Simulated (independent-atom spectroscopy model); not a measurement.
# Al4Bi2O9: spectra and optical constants from atomic data

Ahead of a measurement on Al4Bi2O9, estimate its core-loss edges, its attenuation of X-rays, its fluorescence spectrum and its thin-foil X-ray spectrum.

The numbers are computed with independent-atom spectroscopy model (version 2): independent atoms, textbook formulas over atomic cross sections; no chemical shifts or fine structure; level and line energies, yields and scattering factors come from tables.

### 1 What is given

| Property | Result |
| --- | --- |
| formula | Al4Bi2O9 |
| density | 6.236 g/cm³ (from a DFT-relaxed cell) |
| molar mass | 669.88 g/mol |
| atoms per volume | 84.1 per nm³ |

```
element  atoms (%)  mass (%)
     Al       26.7      16.1
     Bi       13.3      62.4
      O       60.0      21.5
```

### 2 Core-loss edges

Model: core-loss signal of a thin specimen = atoms x partial cross section (first Born, Dirac-Hartree-Slater continuum), each subshell from its own tabulated edge; single scattering, no white lines; K, p, d and f edges from 35 to 3200 eV, the lower partner alone where a pair is split widely.

Given to the script:

```json
{
  "elements": ["Al", "Bi", "O"],
  "counts": [4, 2, 9],
  "density": 6.236,
  "beam_energy": 200,
  "collection_angle": 50,
  "window": 100
}
```

Units: density in g/cm³, beam_energy in keV, collection_angle in mrad, window in eV.

### 3 Mass attenuation

Model: mass attenuation by the mixture rule over the Elam, Ravel and Sieber tables (photoabsorption, coherent and incoherent scattering); narrow-beam half-value layer.

Given to the script:

```json
{
  "elements": ["Al", "Bi", "O"],
  "counts": [4, 2, 9],
  "density": 6.236,
  "photon_energy": [5, 5.35, 10, 11.1, 50, 59.54, 94.9, 200, 356, 511]
}
```

Units: density in g/cm³, photon_energy in keV.

### 4 XRF spectrum

Model: primary fluorescence of a thick sample under monochromatic X-rays (Sherman equation, cascade cross sections of xraylib); no secondary enhancement or detector response; lines over 1 keV and 0.3 percent, close pairs merged; depth is the 1/e depth of the way in and out.

Given to the script:

```json
{
  "elements": ["Al", "Bi", "O"],
  "counts": [4, 2, 9],
  "density": 6.236,
  "photon_energy": 40.0,
  "incidence_angle": 45,
  "take_off_angle": 45
}
```

Units: density in g/cm³, photon_energy in keV, incidence_angle in degrees, take_off_angle in degrees.

### 5 EDX spectrum in the electron microscope

Model: thin-foil X-ray emission: photons = atoms x relativistic binary-encounter-Bethe cross section (averaged denominator) with Coster-Kronig feeding x tabulated yield and branching; no absorption or detector response; main K, L (from Ca) and M (from Gd) lines over 0.5 percent, close pairs merged.

Given to the script:

```json
{
  "elements": ["Al", "Bi", "O"],
  "counts": [4, 2, 9],
  "density": 6.236,
  "beam_energy": 80.0,
  "range_end": 20
}
```

Units: density in g/cm³, beam_energy in keV, range_end in keV.

What does the calculation give? Wanted: strongest loss edge; strongest fluorescence line; depth of that line; strongest thin-foil line.

As calculated:

| quantity | value |
| --- | --- |
| strongest loss edge | Al L23, 72.50 eV |
| half-value layer at 5.000 and 511.0 keV | 0.00216 and 8.42 mm |
| strongest fluorescence line | Bi Lα1, 10.84 keV |
| depth of that line | 13.7 μm |
| strongest thin-foil line | O Kα1+2, 0.5249 keV |

**Reading.** In the loss spectrum the strongest is Al L23 at 72.50 eV; Al gives 79 % of the summed signal with 27 % of the atoms. Al L23 and Bi O23 lie only 20 eV apart and may overlap. Compton scattering overtakes photoabsorption between 356.0 and 511.0 keV. μ/ρ rises across an edge between 59.54 and 94.9 keV. The strongest feature of the fluorescence is Bi Lα1 at 10.84 keV. With 13 % of the atoms, Bi carries 100 % of the listed signal. Bi Lβ1 follows closely at 95 %. Al and O show nothing within the model's range and threshold. In the thin-foil spectrum the strongest is O Kα1+2 at 0.5249 keV; Bi gives 47 % of the summed signal with 13 % of the atoms. These are estimates from free-atom data; close to edges a real sample differs.
